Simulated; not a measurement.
## MgSiH6O6: a run for the field gradients

```yaml
crystal:
  lattice:
    - [5.141302, 0.0, 0.0]
    - [0.0, 5.236704, 0.0]
    - [-0.011395, 0.0, 7.390093]
  atoms:
    - { symbol: Mg, position: [0.252527, 0.999582, 0.248992] }
    - { symbol: Mg, position: [0.747473, 0.499582, 0.751008] }
    - { symbol: Si, position: [0.748712, 0.498224, 0.249398] }
    - { symbol: Si, position: [0.251288, 0.998224, 0.750602] }
    - { symbol: H, position: [0.510296, 0.63502, 0.492454] }
    - { symbol: H, position: [0.489704, 0.13502, 0.507546] }
    - { symbol: H, position: [0.006396, 0.880283, 0.989518] }
    - { symbol: H, position: [0.993604, 0.380283, 0.010482] }
    - { symbol: H, position: [0.72507, 0.051473, 0.232344] }
    - { symbol: H, position: [0.27493, 0.551473, 0.767656] }
    - { symbol: H, position: [0.189379, 0.462326, 0.283582] }
    - { symbol: H, position: [0.810621, 0.962326, 0.716418] }
    - { symbol: H, position: [0.089694, 0.315908, 0.559461] }
    - { symbol: H, position: [0.910306, 0.815908, 0.440539] }
    - { symbol: H, position: [0.566195, 0.154468, 0.951232] }
    - { symbol: H, position: [0.433805, 0.654468, 0.048768] }
    - { symbol: O, position: [0.626016, 0.485153, 0.478686] }
    - { symbol: O, position: [0.373984, 0.985153, 0.521314] }
    - { symbol: O, position: [0.12883, 0.025261, 0.979397] }
    - { symbol: O, position: [0.87117, 0.525261, 0.020603] }
    - { symbol: O, position: [0.091131, 0.302312, 0.69429] }
    - { symbol: O, position: [0.908869, 0.802312, 0.30571] }
    - { symbol: O, position: [0.546057, 0.15772, 0.817076] }
    - { symbol: O, position: [0.453943, 0.65772, 0.182924] }
    - { symbol: O, position: [0.049741, 0.338626, 0.31557] }
    - { symbol: O, position: [0.950259, 0.838626, 0.68443] }
    - { symbol: O, position: [0.602127, 0.192643, 0.198476] }
    - { symbol: O, position: [0.397873, 0.692643, 0.801524] }
kpoints:
  mp_grid: { grid: [5, 4, 3] }
scf:
  occupations: { method: fermi_dirac, width: 0.02 }
hamiltonian:
  xc: pbe
  pseudopotentials: { kind: nc, accuracy: standard }
output:
  forces: true
  stress: true
  populations: true
  efg:
    quadrupole_moments_barn: { Mg: 0.1994, H: 0.00285783, O: -0.02558 }
    contact_densities: true
```

```sh
dft run input.yaml --threads 1 --pin off --max-ram 2560MiB --backend cpu --events-out ev --progress --plain --runs-dir out
```

Question: What happens when this input is run?

Answer: The input was rejected before any iteration. The program says:

```
Error: output.efg without hamiltonian.pseudopotentials.kind: paw|paw_fr|all_electron or hamiltonian.pseudopotentials.kind: all_electron — the all-electron EFG reconstruction needs the PAW one-centre densities; drop the efg request, or set kind: paw (paw_fr under spin-orbit coupling) (under a functional that reads the kinetic-energy density, kind: paw is refused in some combinations and carries risks of its own in the rest: see hamiltonian.xc for the refusals and hamiltonian.pseudopotentials.kind for the risks, both in the input reference; kind: paw is refused beside gw.static_remainder)
```

Against a sound input the change was `hamiltonian.pseudopotentials`: {kind: paw} → {kind: nc, accuracy: standard}.

With the sound settings the run converges and gives V_zz (10²¹ V/m²) Mg 0.32 (η 0.90), Si 0.47 (η 0.61), H5 3.37 (η 0.10), H7 3.42 (η 0.11), H9 2.76 (η 0.09), H11 3.12 (η 0.09), among others; a site carries the number of its first atom in the input.
